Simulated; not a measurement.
Theory: DFT PBE, scalar-relativistic, plane waves, PAW. All cells share a 420 eV cutoff and Γ-centred k meshes spaced at most about 0.3 Å⁻¹ (about 0.25 or finer for metals, 2π included). No spin polarisation.

These are static total energies at zero pressure.

**Question.** Order these relaxed structures of Al₃Pt₂ by energy, lowest first, with the energy over the lowest of them.
A.

```
Al Pt
1.0
     1.47054    0.84902   10.33817
    -1.47054    0.84902   10.33817
     0.00000   -1.69803   10.33817
Al Pt
3 2
Cartesian
  0.0000 0.0000 0.0000
  0.0000 0.0000 6.3091
  0.0000 0.0000 24.7054
  0.0000 0.0000 12.3654
  0.0000 0.0000 18.6491
```

B.

```
Al Pt
1.0
     3.96063    0.00000    0.00000
    -1.98032    3.43001    0.00000
     0.00000    0.00000    7.91349
Al Pt
3 2
Direct
  0.33333 0.66667 0.66564
  0.33333 0.66667 0.33436
  0.33333 0.66667 0.00000
  0.00000 0.00000 0.50000
  0.66667 0.33333 0.00000
```

C.

```
Al Pt
1.0
     4.24210    0.00000    0.00000
    -2.12105    3.67377    0.00000
     0.00000    0.00000    5.23107
Al Pt
3 2
Direct
  0.00000 0.00000 0.00000
  0.33333 0.66667 0.64691
  0.66667 0.33333 0.35309
  0.33333 0.66667 0.16681
  0.66667 0.33333 0.83318
```

**Answer.** C (0 meV/atom), A (344 meV/atom), B (926 meV/atom). Forms: C P-3m1; A R-3m; B P-6m2. Counting all near atoms (those within 1.25 times the shortest distance at each site; a plus sign parts nearer from farther groups; a slash parts the counts of unlike sites): C has Al 11/6+6, Pt 8+3; A has Al 12/6+6, Pt 6+6; B has Al 3+2/5, Pt 3/6. Origin: A and B, invented; C, reached from a Materials Project cell.

Spin–orbit coupling, which can matter for Pt, is left out. Cells relaxed within their symmetry can be saddle points. Some types were kept out of the candidates beforehand, so the set may lack a known form.
